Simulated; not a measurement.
**Sc2Al: a faulty run and its cure**

Intended: Sc2Al, PBE, plane waves and PAW. The input:

```yaml
crystal:
  lattice:
    - [4.8926114005, 0.0, 0.0]
    - [-2.4463057002, 4.2371257637, 0.0]
    - [0.0, 0.0, 6.16142057]
  atoms:
    - { symbol: Sc, position: [0.0, 0.0, 0.0] }
    - { symbol: Sc, position: [0.0, 0.0, 0.5] }
    - { symbol: Sc, position: [0.3333333333, 0.6666666667, 0.75] }
    - { symbol: Sc, position: [0.6666666667, 0.3333333333, 0.25] }
    - { symbol: Al, position: [0.3333333333, 0.6666666667, 0.25] }
    - { symbol: Al, position: [0.6666666667, 0.3333333333, 0.75] }
basis:
  ecutwfc: 420
kpoints:
  mp_grid: { grid: [1, 1, 1] }
hamiltonian:
  xc: pbe
scf:
  occupations: { method: gaussian, width: 0.1 }
output:
  forces: true
  stress: true
  eigenvalues: true
```

Command:

```bash
dft run input.yaml --threads 1 --pin off --max-ram 2560MiB --backend cpu --events-out ev --progress --plain --runs-dir out
```

Output, shortened (HF is the Harris–Foulkes energy, dr2 the density residual in eV):

```text
Pseudopotential: Sc, paw, valence charge 11, recommended cutoff 420 eV (normal)
Pseudopotential: Al, paw, valence charge 3, recommended cutoff 420 eV (normal)
Crystal: 6 atoms, lattice volume = 127.730 Å³
Basis set: ecut = 420 eV, 2463 PW (Γ), exchange–correlation on 72×72×90 points (8 copies of the dense FFT grid, shifted against one another)
Bands: 31, of which v1, the nominal top of the filled ones, is band 25 counted from 1 (24 counted from 0)
Symmetry: 24 space group operations
Space group: P63/mmc (ITA 194), of the structure as read, at distance tolerance 5.0e-5 Å
k-points: 1
Initial density: superposition of atomic densities, corrected by the library's trained network
SCF iter   1: HF=-9619.530366 eV  Δρ=3.12e-2  dr2=1.49e0
SCF iter   2: HF=-9619.287883 eV  Δρ=1.59e-2  dr2=3.54e-1
SCF iter   3: HF=-9619.249910 eV  Δρ=6.62e-3  dr2=7.23e-2
SCF iter   4: HF=-9619.243904 eV  Δρ=2.27e-3  dr2=8.92e-3
SCF iter   5: HF=-9619.243979 eV  Δρ=5.82e-4  dr2=5.40e-4
SCF iter   6: HF=-9619.243940 eV  Δρ=9.94e-5  dr2=1.17e-5
SCF iter   7: HF=-9619.243994 eV  Δρ=2.41e-5  dr2=8.27e-7
SCF iter   8: F=-9619.243994 eV  HF=-9619.243994 eV  Δρ=4.50e-6  dr2=3.87e-8
SCF 1 converged in 8 iterations: F = -9619.243994 eV  dr2 = 3.87e-8
SCF converged after 8 iterations
Free energy (F): -9619.243994 eV
E sigma→0 (E₀):  -9619.187215 eV
Entropy (-TS):   -0.113557 eV (-18.926 meV/atom)
Fermi energy:    8.963271 eV
--- Forces (eV/Å), atoms counted from 1 ---
  atom   1  Sc    -0.00000000    -0.00000000     0.00000000
  atom   2  Sc    -0.00000000     0.00000000    -0.00000000
  atom   3  Sc    -0.00000000     0.00000000    -0.00000000
  atom   4  Sc    -0.00000000    -0.00000000     0.00000000
  atom   5  Al    -0.00000000    -0.00000000     0.00000000
  atom   6  Al    -0.00000000     0.00000000     0.00000000
--- Stress (GPa, compression-positive) ---
      -12.001853       0.000000      -0.000000
        0.000000     -12.001853      -0.000000
       -0.000000      -0.000000      -2.203822
  P = ⅓ Tr σ = -8.7358 GPa (-87.358 kbar)
```

Question: What is the cause?
A. No spin polarisation on a magnet
B. One k-point for a metal
C. Lattice vectors converted from bohr twice
D. A smearing that washes the moments out
E. A smearing wider than the gap allows

Answer: B. One point can't sample a Fermi surface. The cure is a converged mesh.

The change to the input:

```diff
 kpoints:
-  mp_grid: { grid: [1, 1, 1] }
+  mp_grid: { grid: [12, 12, 6] }
```

With the mended input the run converges and gives a pressure of 0.17 GPa, no gap. The faulty run's energy lay 193 meV per atom higher.

The mended run took 19 s on 1 thread of Arm Neoverse V2, on a shared host, peak memory 0.49 GiB.